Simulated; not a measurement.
Input file:

```yaml
crystal:
  lattice:
    - [-1.7674067664, 1.7674067664, 2.2085145817]
    - [1.7674067664, -1.7674067664, 2.2085145817]
    - [1.7674067664, 1.7674067664, -2.2085145817]
  atoms:
    - { symbol: Zr, position: [0.0, 0.0, 0.0] }
    - { symbol: H, position: [0.75, 0.25, 0.5] }
    - { symbol: H, position: [0.25, 0.75, 0.5] }
basis:
  ecutwfc: 420
kpoints:
  mp_grid: { grid: [16, 16, 16] }
  band_path:
    path:
      - [[0.0, 0.0, 0.0], [0.0, 0.0, 0.5], [0.25, 0.25, 0.25], [0.0, 0.5, 0.0], [0.0, 0.0, 0.0], [0.5, 0.5, -0.5], [0.4101078, 0.5898922, -0.4101078]]
      - [[-0.4101078, 0.4101078, 0.4101078], [0.0, 0.0, 0.0]]
      - [[0.0, 0.0, 0.5], [-0.3202156, 0.3202156, 0.5]]
      - [[0.5, 0.5, -0.3202156], [0.5, 0.5, -0.5]]
    npoints: 10
hamiltonian:
  xc: pbe
scf:
  occupations: { method: gaussian, width: 0.1 }
output:
  forces: true
  stress: true
  eigenvalues: true
  populations: true
  dos: { projected: true, de: 0.02 }
  bader: false
magnetization:
  noncollinear: true
  spin_orbit: true
```

It can be run as
```bash
dft run input.yaml --threads 1 --pin off --backend cpu --events-out ev --progress --plain --runs-dir out  # memory cap (--max-ram) not shown
```

Computed with DFT PBE, spin-orbit coupling, plane waves, PAW.

Abridged output:

```
Pseudopotentials: kind: paw_fr
Pseudopotential: Zr, paw_fr, valence charge 12, recommended cutoff 420 eV (normal)#standard-fr
Pseudopotential: H, paw_fr, valence charge 1, recommended cutoff 420 eV (normal)#standard-fr
Functional definition: PBE
non-collinear run that drives no moment, with spin-orbit: no starting moment large enough to seed its density (crystal.atoms[].spin), no starting occupations that ask for one, no magnetisation constraint and no magnetic field, so the semilocal B_xc is pinned to zero
Crystal: 3 atoms, lattice volume = 27.595 Å³
Basis set: ecut = 420 eV, 551 PW (Γ), exchange–correlation on 48×48×48 points (8 copies of the dense FFT grid, shifted against one another)
Bands: 22, of which v1, the nominal top of the filled ones, is band 14 counted from 1 (13 counted from 0)
Symmetry: 16 space group operations + 16 with time reversal
Magnetic group: BNS 139.532 (UNI 1192), of the structure as read, at distance tolerance 3.0e-5 Å
k-points: 349 of 4096
Projection manifold: j_resolved (fully-relativistic pseudo-atomic orbitals)
Initial density: superposition of atomic densities (chi_scale 0.1, normalization cell, long waves kept (reshape's long-wave potential 0.00 eV rms))
Initial wavefunctions: pseudopotential atomic-orbital guess
Functional: x = pbe(κ = 0.804, μ = 0.21951497), c = pbe(β = 0.06672455)
SCF iter   1: F=—  HF=-4218.757683 eV  |F-HF|=—  |Δ(HF+E_count)|=         —  Δρ=7.62e-2  dr2=1.55e0  dr2_m=0.00e0 (ungated) ethr=3.10e-3  |M|=0.00e0 ∫|m|=0.00e0 μB  |m|>n=0.0e0 m-floor=0.0e0 τ_xc=0.0e0  β_m=0.30  ⟨swp⟩=6.7  Hψ=20231  notcnv=0  defer=12
SCF iter   2: F=—  HF=-4218.469469 eV  |F-HF|=—  |Δ(HF+E_count)|=   2.88e-1  Δρ=5.41e-2  dr2=8.07e-1  dr2_m=0.00e0 (ungated) ethr=3.10e-3  |M|=0.00e0 ∫|m|=0.00e0 μB  |m|>n=0.0e0 m-floor=0.0e0 τ_xc=0.0e0  β_m=0.65  ⟨swp⟩=2.0  Hψ=6136  notcnv=0  defer=896
SCF iter   3: F=—  HF=-4218.160455 eV  |F-HF|=—  |Δ(HF+E_count)|=   3.09e-1  Δρ=5.32e-3  dr2=3.36e-3  dr2_m=0.00e0 (ungated) ethr=3.10e-3  |M|=0.00e0 ∫|m|=0.00e0 μB  |m|>n=0.0e0 m-floor=0.0e0 τ_xc=0.0e0  β_m=0.81  ⟨swp⟩=3.0  Hψ=6803  notcnv=0  defer=896
SCF iter   4: F=—  HF=-4218.161251 eV  |F-HF|=—  |Δ(HF+E_count)|=   7.97e-4  Δρ=1.06e-3  dr2=4.37e-4  dr2_m=0.00e0 (ungated) ethr=2.40e-5  |M|=0.00e0 ∫|m|=0.00e0 μB  |m|>n=0.0e0 m-floor=0.0e0 τ_xc=0.0e0  β_m=0.73  ⟨swp⟩=2.9  Hψ=7766  notcnv=0  defer=842
SCF iter   5: F=—  HF=-4218.161085 eV  |F-HF|=—  |Δ(HF+E_count)|=   1.66e-4  Δρ=1.81e-4  dr2=3.29e-6  dr2_m=0.00e0 (ungated) ethr=3.12e-6  |M|=0.00e0 ∫|m|=0.00e0 μB  |m|>n=0.0e0 m-floor=0.0e0 τ_xc=0.0e0  β_m=0.74  ⟨swp⟩=2.0  Hψ=5540  notcnv=0  defer=842
SCF iter   6: F=—  HF=-4218.161086 eV  |F-HF|=—  |Δ(HF+E_count)|=   1.49e-6  Δρ=2.90e-5  dr2=6.72e-8  dr2_m=0.00e0 (ungated) ethr=7.14e-10  |M|=0.00e0 ∫|m|=0.00e0 μB  |m|>n=0.0e0 m-floor=0.0e0 τ_xc=0.0e0  β_m=0.82  ⟨swp⟩=8.0  Hψ=19899  notcnv=0
SCF iter   7: F=-4218.161086 eV  HF=-4218.161086 eV  |F-HF|=4.39e-10  |Δ(HF+E_count)|=   4.22e-8  Δρ=3.02e-6  dr2=7.71e-10  dr2_m=0.00e0 (ungated) ethr=4.80e-10  |M|=0.00e0 ∫|m|=0.00e0 μB  |m|>n=0.0e0 m-floor=0.0e0 τ_xc=0.0e0  ⟨swp⟩=2.0  Hψ=11500  notcnv=0
SCF 1 converged in 7 iterations: F = -4218.161086 eV  dr2 = 7.71e-10
SCF converged after 7 iterations
Magnetization: |M| = 0.0000 μB, M = (+0.0000, +0.0000, +0.0000) μB
Absolute magnetization: 0.0000 μB (∫|m|)
  site 0: m = (+0.0000, +0.0000, +0.0000) μB, |m| = 0.0000 μB  (R = 0.86 Å)
  site 1: m = (+0.0000, +0.0000, +0.0000) μB, |m| = 0.0000 μB  (R = 0.86 Å)
  site 2: m = (+0.0000, +0.0000, +0.0000) μB, |m| = 0.0000 μB  (R = 0.86 Å)
Free energy (F): -4218.161086 eV
Harris-Foulkes:  -4218.161086 eV  (|F-HF|=4.39e-10)
Internal energy: -4218.158567 eV  (E = F + TS)
E sigma→0 (E₀):  -4218.159826 eV
Entropy (-TS):   -0.002520 eV (-0.840 meV/atom)
Fermi energy:    12.925673 eV
--- Per-component energies (eV) ---
  E_band       = -108.253533
  E_kinetic    = 362.665908
  E_local      = -663.670793  (includes V_loc(G=0)·N_el)
  E_nonlocal   = 81.933126
  E_hartree    = 204.365968
  E_xc         = -181.287114
  E_vxc        = -216.459059  (∫ρ·V_xc dr)
  E_paw        = -2955.664942  (= ΣΔE_a)
  E_vpaw       = -81.452201  (= ΣTr[D̂ρ^β])
  E_aug_tail   = -0.002488  (compensation charges beyond the density's cutoff)
  E_ewald      = -1066.498230
  E_smearing   = -0.002520  (= −TS)
--- Forces (eV/Å), atoms counted from 1 ---
  atom   1  Zr     0.00000000     0.00000000     0.00000000
  atom   2  H      0.00000000     0.00000000     0.00000000
  atom   3  H      0.00000000     0.00000000     0.00000000
--- Stress (GPa, compression-positive) ---
       -0.012493       0.000000       0.000000
        0.000000      -0.012493       0.000000
        0.000000       0.000000       0.019697
  P = ⅓ Tr σ = -0.0018 GPa (-0.018 kbar)
--- Band table (eV; the first three rows and the last of 349) ---
  k-point 0: bands = ["-36.3429", "-36.3429", "-15.3208", "-15.3208", "-13.5408", "-13.5408", "-13.5134", "-13.5134", "3.2143", "3.2143", "11.6574", "11.6574", "12.4166", "12.4166", "12.4613", "12.4613", "13.2211", "13.2211", "14.4268", "14.4268", "15.6120", "15.6120"]
  k-point 1: bands = ["-36.3393", "-36.3393", "-15.3329", "-15.3329", "-13.5596", "-13.5596", "-13.5243", "-13.5243", "3.3369", "3.3369", "10.7792", "10.7792", "12.5432", "12.5432", "13.2748", "13.2748", "13.4532", "13.4532", "14.3177", "14.3177", "15.5329", "15.5329"]
  k-point 2: bands = ["-36.3289", "-36.3289", "-15.3677", "-15.3677", "-13.6187", "-13.6187", "-13.5483", "-13.5483", "3.6948", "3.6948", "9.7421", "9.7421", "12.8534", "12.8534", "13.4480", "13.4480", "13.8801", "13.8801", "14.8774", "14.8774", "15.4821", "15.4821"]
  k-point 348: bands = ["-36.2158", "-36.2158", "-15.6933", "-15.6933", "-14.0585", "-14.0585", "-13.8612", "-13.8612", "5.7294", "5.7294", "9.1713", "9.1713", "9.6261", "9.6261", "16.6765", "16.6765", "16.7622", "16.7622", "16.8586", "16.8586", "18.7230", "18.7230"]
--- Löwdin populations: 3 sites ---
  site symbol q [e]
     0     Zr     11.6169
     1      H      1.1613
     2      H      1.1613
  spilling = 0.004317 (of n_electrons = 14.000000)
```

The calculation finished and met its thresholds.

The PBE single point with spin-orbit coupling behind this (3 atoms in its input) took 44 s of wall time on one thread (processor not recorded). The program was a development build.
